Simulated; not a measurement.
Crystal: CuO.

```
Cu O
1.0
     4.16094    0.00000    0.00000
     0.00000    4.16094    0.00000
     0.00000    0.00000    3.88764
Cu O
3 3
Direct
  0.50000 0.00000 0.50000
  0.00000 0.50000 0.50000
  0.00000 0.00000 0.00000
  0.00000 0.00000 0.50000
  0.50000 0.00000 0.00000
  0.00000 0.50000 0.00000
```

Measurements of this composition are mostly on another form, of space group No. 15.

Base run:

```yaml
Program: an electronic-structure code
Functional: PBE
Potentials_or_basis: built-in PAW
Cutoff: 350 eV
Density_cutoff: 1400 eV
k_mesh: 7 × 7 × 7
Occupations: fermi-dirac, width 0.05 eV
Spin: no spin polarisation
```

Its results: band gap on the k mesh none (metal or under the smearing width); pressure 1.7 GPa.

**Question.** The run is repeated on the same cell with these changes: cutoff from 350 eV to 420 eV (not typed: the program's choice for these potentials); hubbard terms from none to Cu d U = 4.5 eV; hubbard projectors from none to ortho-atomic (the default). What comes out?

**Answer.** Band gap on the k mesh none (metal or under the smearing width); pressure 4.3 GPa.

Caveats: an odd number of electrons without spin polarisation forces a metal; a magnetic or distorted state may lie lower; the run has no spin polarisation; the pressure holds a Pulay correction of +7.1 GPa for the finite cutoff (some runs); semilocal functionals often make such compounds metallic where correlation or magnetic order opens a gap, which also shifts bond lengths (some runs); the cutoff lies under the one recommended for these potentials (some runs); U without spin polarisation on a metal has little footing (some runs).

Wall time of the runs with 6 atoms in the input: PBE single point, 4.2 s; PBE+U band structure, 20 s. They ran on 2 threads of Arm Neoverse V1. Launch command: `dft run input.yaml --threads 2 --pin off --max-ram 5632MiB --backend cpu --events-out ev --progress --plain --runs-dir out`. Each time covers all that its run computed. The hosts were shared, so the times are rough. The program was a development build.
